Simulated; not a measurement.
InPt3 (Yixunite):

```
Pt In
1.0
     3.98800    0.00000    0.00000
     0.00000    3.98800    0.00000
     0.00000    0.00000    3.98800
Pt In
3 1
Direct
  0.50000 0.00000 0.50000
  0.00000 0.50000 0.50000
  0.50000 0.50000 0.00000
  0.00000 0.00000 0.00000
```

Program: an electronic-structure code. Alike in all runs: task band structure; potentials or basis all-electron LAPW, scalar-relativistic; no spin polarisation; cell as given; k mesh 7 × 7 × 7; cutoff (eV) 241; smearing fermi-dirac 0.05 eV; basis error allowed 0.002 eV/atom.

**Question.** Order these runs on this cell by their pressure, lowest first.
A. level r2SCAN
B. level PBEsol
C. level LDA

**Answer.** C (-4.1 GPa), B (0.9 GPa), A (4.6 GPa).

Not every run made on this cell is shown here.

Cost: 3 timed runs behind this (inputs of 4 atoms) needed 24 to 28 s of wall time each, on 2 threads of AMD EPYC 7R13 (Zen 3). The hosts were shared with other jobs. The program was a development build.
